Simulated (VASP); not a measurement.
# AgI (Iodargyrite): equation of state with PBE

Crystal: AgI (Iodargyrite).

```xyz
4
Lattice="4.5900 0.0000 0.0000 -2.2950 3.9751 0.0000 0.0000 0.0000 7.5200" Properties=species:S:1:pos:R:3 pbc="T T T"
I     0.0000    2.6500    3.7600
I     2.2950    1.3250    0.0000
Ag    0.0000    2.6500    0.9776
Ag    2.2950    1.3250    4.7376
```

```json
{
 "Program": "VASP 6.6.1",
 "Task": "equation of state",
 "Functional": "PBE",
 "Potentials or basis": "VASP PAW PBE potentials, release 64 (I, Ag)",
 "Cutoff": "520 eV",
 "k mesh": "7 × 7 × 4",
 "Occupations": "fermi-dirac, width 0.05 eV",
 "Spin": "no spin polarisation"
}
```

The equilibrium volume is 36.38 Å³/atom (rough: see the caveat). The bulk modulus at fixed shape and positions is 26 GPa (rough).

Energy against volume, from the lowest point:
| volume (Å³/atom) | energy (meV/atom) |
| --- | --- |
| 32.243 | 48.97 |
| 32.929 | 32.58 |
| 33.616 | 20.01 |
| 34.302 | 10.83 |
| 34.988 | 4.65 |
| 35.674 | 1.14 |
| 36.360 | 0.00 |

All runs of the series together: 6.6 min on 1 thread of AMD EPYC 9R45 (Zen 5), on a shared host.

Caveat: the minimum lies near or beyond the end of the volumes run; the cell was scaled at fixed shape and fractional positions, which overstates the stiffness of a crystal with free parameters, most of all of layers and chains. Spin-orbit coupling is left out, which matters for the levels of I.
